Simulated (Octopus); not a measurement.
# RbCl under changes of volume

One of the cells (30.488 Å³/atom); the others are scaled copies at fixed shape and fractional positions:

```
CELL_PARAMETERS angstrom
3.93597 0.00000 0.00000
0.00000 3.93597 0.00000
0.00000 0.00000 3.93597
ATOMIC_POSITIONS crystal
Rb 0.00000 0.00000 0.00000
Cl 0.50000 0.50000 0.50000
```

Measurements of this composition are mostly on another form, of space group No. 225.

| Item | Value |
| --- | --- |
| Program | Octopus 16.4 |
| Functional | PBE |
| Potentials or basis | pseudodojo_pbe (PseudoDojo 0.5, PBE) |
| Grid spacing | 0.141 Å |
| k mesh | 7 × 7 × 7 |
| Occupations | fermi-dirac, width 0.05 eV |
| Spin | no spin polarisation |

```tsv
volume (Å³/atom)	energy over the lowest point (meV/atom)	gap on the mesh (eV)
28.658	21.58	5.29
29.268	?	?
29.878	7.38	5.08
30.488	3.10	4.99
31.098	0.59	4.90
31.707	0.00	4.82
32.317	0.13	4.74
```

Problem. What does the run at 29.268 Å³/atom give?

Solution. Energy over the lowest point 13.56 meV/atom; gap on the mesh 5.18 eV.

Worked out: A Birch-Murnaghan fit of order 3 (a polynomial in V^(-2/3)) to the other rows has its minimum at 31.82 Å³/atom with B0 = V·E''(V) = 17.8 GPa and B' = 5.5. It gives 13.35 meV/atom at 29.268 Å³/atom, against the run's 13.56. A straight line through the other rows of the gap, of slope -4.56 eV per unit of ln V, gives 5.18 eV, against the run's 5.18.

Energies are extrapolated to zero smearing.

Caveats: an odd mesh through Γ misses points on the zone boundary, where band edges often lie. Spin-orbit coupling on Rb is left out.

Run times: 7 timed runs behind this (PBE equation of state; inputs of 2 atoms) took 80 to 88 s of wall time each (median 85 s), on one thread of Arm Neoverse V2. Launch command: `OMP_NUM_THREADS=1 octopus > out.log`. The hosts were shared with other jobs, which can slow a run.
